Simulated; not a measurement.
Input and command of a calculation (plane waves; scalar-relativistic PAW potentials unless the input names others):

```yaml
crystal:
  lattice:
    - [0.0, -2.02398, -2.02398]
    - [-2.02398, 0.0, -2.02398]
    - [2.02398, 2.02398, -4.04796]
  atoms:
    - { symbol: Xx, position: [0.5080149694, 0.5080149694, 0.4759316169] }
    - { symbol: Al, position: [-0.0080149694, -0.0080149694, 0.0240683831] }
basis:
  ecutwfc: 420
kpoints:
  mp_grid: { grid: [18, 18, 20] }
hamiltonian:
  xc: pbesol
scf:
  occupations: { method: gaussian, width: 0.15 }
  max_iter: 75
output:
  forces: true
  eigenvalues: true
  stress: true
```

```bash
dft run input.yaml --threads 2 --pin off --max-ram 5120MiB --backend cpu --events-out ev --progress --plain --runs-dir out
```

Question: What will the program do with this input?

Answer: The program refuses it, because of an unknown element (crystal.atoms[0].symbol: "Al" → "Xx"). With the sound run's settings it is accepted.

Abridged log:
```
Error: YAML parse error: error: line 7 column 17: `Xx` is not an element symbol (H … Og, case-exact)
 --> <input>:7:17
  |
5 |     - [2.02398, 2.02398, -4.04796]
6 |   atoms:
7 |     - { symbol: Xx, position: [0.5080149694, 0.5080149694, 0.4759316169] }
  |                 ^ `Xx` is not an element symbol (H … Og, case-exact)
8 |     - { symbol: Al, position: [-0.0080149694, -0.0080149694, 0.0240683831] }
9 | basis:
  |
```